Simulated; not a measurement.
**NbN: stable or not**

It was relaxed at this level from a cell as deposited in COD.

Theory: DFT PBE, scalar-relativistic, plane waves, PAW. Settings of the last relaxation (4-atom cell): 420 eV, 18×18×8 k points, Gaussian smearing of 0.10 eV, no spin polarisation.

```cif
data_structure
_symmetry_space_group_name_H-M 'P 1'
_symmetry_Int_Tables_number 1
_cell_length_a 2.9833
_cell_length_b 2.9833
_cell_length_c 5.5684
_cell_angle_alpha 90.000
_cell_angle_beta 90.000
_cell_angle_gamma 120.000
_cell_volume 42.92
loop_
_atom_site_label
_atom_site_type_symbol
_atom_site_fract_x
_atom_site_fract_y
_atom_site_fract_z
_atom_site_occupancy
Nb1 Nb 0.33333 0.66667 0.25000 1
Nb2 Nb 0.66667 0.33333 0.75000 1
N1 N 0.00000 0.00000 0.00000 1
N2 N 0.00000 0.00000 0.50000 1
```

Energies over the elements count from the elements' standard structures at the same level (N₂ as a molecule), with no fitted energy shifts.

Task: These tests were run: energy against the elements; phonons on a 3×3×1 q mesh; elastic tensor. What do they show?

Result:

```tsv
test	result
energy against the elements	−1.11 eV/atom
phonons on a 3×3×1 q mesh	no imaginary mode on the mesh
elastic tensor	least eigenvalue 188 GPa
```

It fails none of these tests. Competing phases weren't compared here.

The run for the phonons used an 18×18×8 k mesh and Fermi–Dirac smearing of 0.15 eV. The run for the elastic tensor used an 18×18×8 k mesh and Fermi–Dirac smearing of 0.15 eV.

Wall-clock times, where recorded: PBE single point (2 runs, 4 atoms), 1.3 to 3.1 s each; PBE cell relaxation (2 runs, 4 atoms), 6.1 to 52 s each; PBE elastic-constant run (4 atoms), 8.5 min; PBE phonon run, 37 min. They ran on one thread of Arm Neoverse V1. Each time covers all that its run computed. The hosts were shared, so the times are rough. The program was a development build.
